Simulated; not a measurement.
Input of a run:

The input input.yaml:

```yaml
crystal:
  lattice:
    - [2.0327141219, 1.1735880455, 3.7165943]
    - [-2.0327141219, 1.1735880455, 3.7165943]
    - [0.0, -2.3471760909, 3.7165943]
  atoms:
    - { symbol: Sb, position: [0.77090159, 0.77090159, 0.77090159] }
    - { symbol: As, position: [0.22910041, 0.22910041, 0.22910041] }
kpoints:
  mp_grid: { grid: [8, 8, 8] }
  band_path:
    path:
      - [0.0, 0.0, 0.0]
      - [0.5, 0.0, 0.0]
      - [0.5, 0.2331403558, -0.2331403558]
    npoints: 8
scf:
  occupations: { method: fermi_dirac, width: 0.05 }
hamiltonian:
  xc: pbesol
  pseudopotentials:
    kind: all_electron
    lapw: { basis_error: 0.001 }
    relativity: none
output:
  forces: true
  stress: true
  eigenvalues: true
```

Potentials or basis: all-electron LAPW, non-relativistic.

The run is started by

```bash
$ dft run input.yaml --threads 1 --pin off --max-ram 3072MiB --backend cpu --events-out ev --progress --plain --runs-dir out
```

Problem. Predict the largest force.

Solution. 0.184 eV/Å.

Problem. Predict the band gap along the path.

Solution. None (metal or under the smearing width).

Problem. What does it give for the pressure?

Solution. -1.5 GPa.

Forces in eV/Å, atoms in the order of the input:
```
Sb   0.000  0.000 -0.184
As   0.000  0.000  0.184
```

Caveat: relativity is left out, which matters for the heavier elements; spin-orbit coupling is left out, which moves the levels of the heavy elements.

The PBEsol band structure behind this (2 atoms in its input) took 96 s of wall time on one thread of AMD EPYC (Zen 3), with a peak memory of 0.38 GiB. The host was shared, so the time is rough. The program was a development build.
